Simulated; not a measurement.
# WO3: tests of the settings, part 2 of 2

Aim, for WO3: make a base run at the listed cell, then see how the mixing step moves the results.

DFT PBE, scalar-relativistic, plane waves, PAW. Earlier steps stand in the parts before.

## 5. Mixing step set to 0.05

The input, input.yaml:

```yaml
crystal:
  lattice:
    - [5.3031, 0.0, 0.0]
    - [0.0, 5.3031, 0.0]
    - [0.0, 0.0, 3.9348]
  atoms:
    - { symbol: W, position: [0.5, 0.0, 0.9336] }
    - { symbol: W, position: [0.0, 0.5, 0.0664] }
    - { symbol: O, position: [0.25, 0.75, 0.0] }
    - { symbol: O, position: [0.75, 0.75, 0.0] }
    - { symbol: O, position: [0.75, 0.25, 0.0] }
    - { symbol: O, position: [0.25, 0.25, 0.0] }
    - { symbol: O, position: [0.5, 0.0, 0.494] }
    - { symbol: O, position: [0.0, 0.5, 0.506] }
basis:
  ecutwfc: 420
kpoints:
  mp_grid: { grid: [6, 6, 8] }
hamiltonian:
  xc: pbe
scf:
  occupations: { method: gaussian, width: 0.02 }
  mixing: { beta: 0.05 }
  max_iter: 120
  lower_state_search: "off"
  initial_density: { chi_scale: 0, normalization: atom }
output:
  forces: true
  stress: true
  eigenvalues: true
```

The run is started by

```console
> dft run input.yaml --threads 2 --pin off --max-ram 5120MiB --backend cpu --events-out ev --progress --plain --runs-dir out
```

What it wrote (excerpt; [...] marks lines left out):

```text
Warning: RAYON_NUM_THREADS=2 ignored (pool sized by the plan → 2); use --threads N
[...]
Pseudopotentials: kind: paw
Pseudopotential: W, paw, valence charge 14, recommended cutoff 420 eV (normal), W.paw
Pseudopotential: O, paw, valence charge 6, recommended cutoff 420 eV (normal), O.paw
Functional definition: PBE
[...]
Crystal: 8 atoms, lattice volume = 110.658 Å³
Basis set: ecut = 420 eV, 2141 PW (Γ), exchange–correlation on 72×72×54 points (8 copies of the dense FFT grid, shifted against one another)
Bands: 40, of which v1, the nominal top of the filled ones, is band 32 counted from 1 (31 counted from 0)
Symmetry: 16 space group operations
Space group: P4/nmm (ITA 129), of the structure as read, at distance tolerance 4.8e-5 Å
k-points: 50 of 288
[...]
SCF iter   1: F=—  HF=-24188.971980 eV  |F-HF|=—  |Δ(HF+E_count)|=         —  Δρ=2.05e-1  dr2=4.74e1  ethr=3.10e-3  ⟨swp⟩=5.8  Hψ=7758  notcnv=0
[...]
SCF iter  11: F=-24176.688514 eV  HF=-24176.688514 eV  |F-HF|=1.81e-9  |Δ(HF+E_count)|=   2.82e-7  Δρ=2.50e-6  dr2=8.79e-9  ethr=1.56e-10  ⟨swp⟩=9.2  Hψ=8800  notcnv=0
[...]
SCF converged after 11 iterations
Free energy (F): -24176.688514 eV
[...]
E sigma→0 (E₀):  -24176.688514 eV
Fermi energy:    6.521149 eV
[...]
--- Forces (eV/Å), atoms counted from 1 ---
  atom   1  W      0.00000000     0.00000000     0.73760705
  atom   2  W      0.00000000     0.00000000    -0.73760705
  atom   3  O      0.00000000     0.00000000     0.00000000
  atom   4  O      0.00000000    -0.00000000     0.00000000
  atom   5  O      0.00000000     0.00000000     0.00000000
  atom   6  O      0.00000000    -0.00000000     0.00000000
  atom   7  O      0.00000000     0.00000000    -1.06018854
  atom   8  O      0.00000000     0.00000000     1.06018854
[...]
--- Stress (GPa, compression-positive) ---
        6.412017       0.000000       0.000000
        0.000000       6.412017       0.000000
        0.000000       0.000000      10.079854
  P = ⅓ Tr σ = 7.6346 GPa (76.346 kbar)
--- Band table (eV; the first three rows and the last of 50) ---
[...]
```

Wall time 16 s (2 threads of Intel Xeon at 2.50GHz (Skylake/Cascade Lake), shared host); peak memory 0.47 GiB.

Result: -3022.0861 eV/atom at zero smearing, pressure 7.63 GPa, largest force 1.060 eV/Å and a gap of 0.65 eV on the mesh.

## 6. Mixing step set to 0.1

Changes to input.yaml since step 5:

```diff
@@ -22,3 +22,3 @@
   occupations: { method: gaussian, width: 0.02 }
-  mixing: { beta: 0.05 }
+  mixing: { beta: 0.1 }
   max_iter: 120
```

The run is started by

```console
> dft run input.yaml --threads 2 --pin off --max-ram 5120MiB --backend cpu --events-out ev --progress --plain --runs-dir out
```

What it wrote (excerpt; [...] marks lines left out):

```text
Warning: RAYON_NUM_THREADS=2 ignored (pool sized by the plan → 2); use --threads N
[...]
Pseudopotentials: kind: paw
Pseudopotential: W, paw, valence charge 14, recommended cutoff 420 eV (normal), W.paw
Pseudopotential: O, paw, valence charge 6, recommended cutoff 420 eV (normal), O.paw
Functional definition: PBE
[...]
Crystal: 8 atoms, lattice volume = 110.658 Å³
Basis set: ecut = 420 eV, 2141 PW (Γ), exchange–correlation on 72×72×54 points (8 copies of the dense FFT grid, shifted against one another)
Bands: 40, of which v1, the nominal top of the filled ones, is band 32 counted from 1 (31 counted from 0)
Symmetry: 16 space group operations
Space group: P4/nmm (ITA 129), of the structure as read, at distance tolerance 4.8e-5 Å
k-points: 50 of 288
[...]
SCF iter   1: F=—  HF=-24188.971980 eV  |F-HF|=—  |Δ(HF+E_count)|=         —  Δρ=2.05e-1  dr2=4.74e1  ethr=3.10e-3  ⟨swp⟩=5.8  Hψ=7758  notcnv=0
[...]
SCF iter  11: F=-24176.688514 eV  HF=-24176.688514 eV  |F-HF|=6.62e-10  |Δ(HF+E_count)|=   1.09e-7  Δρ=1.98e-6  dr2=5.98e-9  ethr=1.56e-10  ⟨swp⟩=2.8  Hψ=7187  notcnv=0
[...]
SCF converged after 11 iterations
Free energy (F): -24176.688514 eV
[...]
E sigma→0 (E₀):  -24176.688514 eV
Fermi energy:    6.521155 eV
[...]
--- Forces (eV/Å), atoms counted from 1 ---
  atom   1  W      0.00000000     0.00000000     0.73760132
  atom   2  W      0.00000000     0.00000000    -0.73760132
  atom   3  O      0.00000000     0.00000000     0.00000000
  atom   4  O      0.00000000    -0.00000000     0.00000000
  atom   5  O      0.00000000     0.00000000     0.00000000
  atom   6  O      0.00000000    -0.00000000     0.00000000
  atom   7  O      0.00000000     0.00000000    -1.06018789
  atom   8  O      0.00000000     0.00000000     1.06018789
[...]
--- Stress (GPa, compression-positive) ---
        6.412023       0.000000       0.000000
        0.000000       6.412023       0.000000
        0.000000       0.000000      10.079820
  P = ⅓ Tr σ = 7.6346 GPa (76.346 kbar)
--- Band table (eV; the first three rows and the last of 50) ---
[...]
```

It took 16 s on 2 threads of Intel Xeon at 2.50GHz (Skylake/Cascade Lake), shared host; peak memory 0.47 GiB.

Read-out: -3022.0861 eV/atom at zero smearing, pressure 7.63 GPa, largest force 1.060 eV/Å and a gap of 0.65 eV on the mesh.

## 7. Mixing step: 0.8

Changes to input.yaml since step 6:

```diff
@@ -22,3 +22,3 @@
   occupations: { method: gaussian, width: 0.02 }
-  mixing: { beta: 0.1 }
+  mixing: { beta: 0.8 }
   max_iter: 120
```

The run is started by

```console
> dft run input.yaml --threads 2 --pin off --max-ram 5120MiB --backend cpu --events-out ev --progress --plain --runs-dir out
```

What it wrote (excerpt; [...] marks lines left out):

```text
Warning: RAYON_NUM_THREADS=2 ignored (pool sized by the plan → 2); use --threads N
[...]
Pseudopotentials: kind: paw
Pseudopotential: W, paw, valence charge 14, recommended cutoff 420 eV (normal), W.paw
Pseudopotential: O, paw, valence charge 6, recommended cutoff 420 eV (normal), O.paw
Functional definition: PBE
[...]
Crystal: 8 atoms, lattice volume = 110.658 Å³
Basis set: ecut = 420 eV, 2141 PW (Γ), exchange–correlation on 72×72×54 points (8 copies of the dense FFT grid, shifted against one another)
Bands: 40, of which v1, the nominal top of the filled ones, is band 32 counted from 1 (31 counted from 0)
Symmetry: 16 space group operations
Space group: P4/nmm (ITA 129), of the structure as read, at distance tolerance 4.8e-5 Å
k-points: 50 of 288
[...]
SCF iter   1: F=—  HF=-24188.971980 eV  |F-HF|=—  |Δ(HF+E_count)|=         —  Δρ=2.05e-1  dr2=4.74e1  ethr=3.10e-3  ⟨swp⟩=5.8  Hψ=7758  notcnv=0
[...]
SCF iter  11: F=-24176.688514 eV  HF=-24176.688514 eV  |F-HF|=1.38e-8  |Δ(HF+E_count)|=   3.29e-8  Δρ=3.79e-6  dr2=1.56e-8  ethr=9.24e-11  ⟨swp⟩=2.7  Hψ=6675  notcnv=0
[...]
SCF converged after 11 iterations
Free energy (F): -24176.688514 eV
[...]
E sigma→0 (E₀):  -24176.688514 eV
Fermi energy:    6.521139 eV
[...]
--- Forces (eV/Å), atoms counted from 1 ---
  atom   1  W      0.00000000     0.00000000     0.73760264
  atom   2  W      0.00000000     0.00000000    -0.73760264
  atom   3  O      0.00000000     0.00000000     0.00000000
  atom   4  O      0.00000000    -0.00000000    -0.00000000
  atom   5  O      0.00000000     0.00000000    -0.00000000
  atom   6  O      0.00000000    -0.00000000     0.00000000
  atom   7  O      0.00000000     0.00000000    -1.06019916
  atom   8  O      0.00000000     0.00000000     1.06019916
[...]
--- Stress (GPa, compression-positive) ---
        6.412064       0.000000       0.000000
        0.000000       6.412064       0.000000
        0.000000       0.000000      10.079766
  P = ⅓ Tr σ = 7.6346 GPa (76.346 kbar)
--- Band table (eV; the first three rows and the last of 50) ---
[...]
```

Run time: 18 s. Hardware: 2 threads of Intel Xeon at 2.50GHz (Skylake/Cascade Lake), shared host; peak memory 0.47 GiB.

This run gives -3022.0861 eV/atom at zero smearing, pressure 7.63 GPa, largest force 1.060 eV/Å and a gap of 0.65 eV on the mesh.

## 8. Mixing step: 1

Changes to input.yaml since step 7:

```diff
@@ -22,3 +22,3 @@
   occupations: { method: gaussian, width: 0.02 }
-  mixing: { beta: 0.8 }
+  mixing: { beta: 1.0 }
   max_iter: 120
```

The run is started by

```console
> dft run input.yaml --threads 2 --pin off --max-ram 5120MiB --backend cpu --events-out ev --progress --plain --runs-dir out
```

What it wrote (excerpt; [...] marks lines left out):

```text
Warning: RAYON_NUM_THREADS=2 ignored (pool sized by the plan → 2); use --threads N
[...]
Pseudopotentials: kind: paw
Pseudopotential: W, paw, valence charge 14, recommended cutoff 420 eV (normal), W.paw
Pseudopotential: O, paw, valence charge 6, recommended cutoff 420 eV (normal), O.paw
Functional definition: PBE
[...]
Crystal: 8 atoms, lattice volume = 110.658 Å³
Basis set: ecut = 420 eV, 2141 PW (Γ), exchange–correlation on 72×72×54 points (8 copies of the dense FFT grid, shifted against one another)
Bands: 40, of which v1, the nominal top of the filled ones, is band 32 counted from 1 (31 counted from 0)
Symmetry: 16 space group operations
Space group: P4/nmm (ITA 129), of the structure as read, at distance tolerance 4.8e-5 Å
k-points: 50 of 288
[...]
SCF iter   1: F=—  HF=-24188.971980 eV  |F-HF|=—  |Δ(HF+E_count)|=         —  Δρ=2.05e-1  dr2=4.74e1  ethr=3.10e-3  ⟨swp⟩=5.8  Hψ=7758  notcnv=0
[...]
SCF iter  11: F=-24176.688514 eV  HF=-24176.688514 eV  |F-HF|=1.03e-9  |Δ(HF+E_count)|=   2.63e-8  Δρ=2.61e-6  dr2=2.01e-9  ethr=8.77e-11  ⟨swp⟩=2.3  Hψ=6309  notcnv=0
[...]
SCF converged after 11 iterations
Free energy (F): -24176.688514 eV
[...]
E sigma→0 (E₀):  -24176.688514 eV
Fermi energy:    6.521125 eV
[...]
--- Forces (eV/Å), atoms counted from 1 ---
  atom   1  W      0.00000000     0.00000000     0.73757694
  atom   2  W      0.00000000     0.00000000    -0.73757694
  atom   3  O      0.00000000     0.00000000     0.00000000
  atom   4  O      0.00000000    -0.00000000     0.00000000
  atom   5  O      0.00000000     0.00000000     0.00000000
  atom   6  O      0.00000000    -0.00000000     0.00000000
  atom   7  O      0.00000000     0.00000000    -1.06012141
  atom   8  O      0.00000000     0.00000000     1.06012141
[...]
--- Stress (GPa, compression-positive) ---
        6.411817       0.000000       0.000000
        0.000000       6.411817       0.000000
        0.000000       0.000000      10.079620
  P = ⅓ Tr σ = 7.6344 GPa (76.344 kbar)
--- Band table (eV; the first three rows and the last of 50) ---
[...]
```

Run time: 20 s. Hardware: 2 threads of Intel Xeon at 2.50GHz (Skylake/Cascade Lake), shared host; peak memory 0.47 GiB.

Read-out: -3022.0861 eV/atom at zero smearing, pressure 7.63 GPa, largest force 1.060 eV/Å and a gap of 0.65 eV on the mesh.

## 9. The sweep of the mixing step side by side

Each run starts from the atoms' densities, without the program's better default start.

```
mixing step  converged  SCF cycles  energy above the lowest (meV/atom)  CPU time
       0.02        yes          12                                0.00      33 s
       0.05        yes          11                                0.00      30 s
        0.1        yes          11                                0.00      30 s
        0.8        yes          11                                0.00      34 s
          1        yes          11                                0.00      38 s
```

Times: CPU seconds on a shared machine, a rough guide.

Residual dr2 (eV) at cycles 1, 3, 5 and 9:

```
mixing step        1        3        5        9
       0.02  4.7e+01  1.2e+00  1.4e-01  1.1e-04
       0.05  4.7e+01  1.1e+00  1.3e-01  7.9e-05
        0.1  4.7e+01  1.1e+00  8.3e-02  1.2e-05
        0.8  4.7e+01  5.0e-01  2.6e-01  2.0e-05
          1  4.7e+01  3.9e+00  2.6e-01  8.2e-06
```

## 10. Summary of results

What follows sums up all 2 parts.

| quantity | value |
| --- | --- |
| base run | pressure 7.6 GPa, largest force 1.06 eV/Å, gap on the mesh 0.65 eV |
| fewest cycles, mixing step | 11 with 0.05, 0.1, 0.8 and 1 |

In words: For the mixing step, the fewest cycles, 11, come with 0.05, 0.1, 0.8 and 1; the most, 12, with 0.02. A difference of one cycle can be an accident of the threshold. The converged energies agree, as they must where the state is the same. The default mixer learns its step from the history of residuals, so the typed step mostly sets the first cycles. The listed cell is far from this method's equilibrium (7.6 GPa, forces up to 1.06 eV/Å), so its values are not those of the relaxed crystal. These runs have no spin-orbit coupling; with W it would split and shift bands.
